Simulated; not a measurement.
Here is a calculation.

File input.yaml:

```yaml
crystal:
  lattice:
    - [-2.4772904627, 2.4772904627, 3.6556712422]
    - [2.4772904627, -2.4772904627, 3.6556712422]
    - [2.4772904627, 2.4772904627, -3.6556712422]
  atoms:
    - { symbol: Si, position: [0.75, 0.25, 0.5] }
    - { symbol: Si, position: [0.0, 0.0, 0.0] }
    - { symbol: O, position: [0.875, 0.02821387, 0.65321387] }
    - { symbol: O, position: [0.77821387, 0.125, 0.15321387] }
    - { symbol: O, position: [0.97178613, 0.625, 0.84678613] }
    - { symbol: O, position: [0.375, 0.22178613, 0.34678613] }
hamiltonian:
  xc: lda
  pseudopotentials: { kind: paw }
kpoints:
  mp_grid: { grid: [8, 8, 8] }
scf:
  occupations: { method: fermi_dirac, width: 0.05 }
output:
  forces: true
  stress: true
  eigenvalues: true
relax:
  f_tol: 0.01
  max_steps: 40
  cell: { stress_tol: 0.05 }
```

Potentials or basis: built-in PAW.

Launch:

```sh
$ dft run input.yaml --threads 2 --pin off --max-ram 5632MiB --backend cpu --events-out ev --progress --plain --runs-dir out
```

Q: Predict the band gap on the k mesh.

A: 5.75 eV, direct.

Q: What does it give for the space group after relaxing (to 0.05 Å)?

A: I-42d (No. 122).

Q: Estimate the relaxed volume.

A: 14.80 Å³/atom.

Final structure:
```
Si O
1.0
    -2.46878    2.46878    3.64293
     2.46878   -2.46878    3.64293
     2.46878    2.46878   -3.64293
Si O
2 4
Direct
  0.75000 0.25000 0.50000
  0.00000 0.00000 0.00000
  0.87500 0.02778 0.65278
  0.77778 0.12500 0.15278
  0.97222 0.62500 0.84722
  0.37500 0.22222 0.34722
```

Caveat: the plane-wave basis is chosen anew once the cell has moved, so the energies of steps on either side of that aren't comparable; the pressure holds a Pulay correction of +0.7 GPa for the finite cutoff; the PAW data sets come from PBE, with cores solved anew for the run's functional, which leaves a small shift of forces and pressure. A k mesh can miss the band edges.

A run of the LDA cell relaxation behind this (6 atoms in its input) took 43 s (wall time) on 2 threads of Arm Neoverse V1, with a peak memory of 0.38 GiB. The host was shared, and the program was a development build.
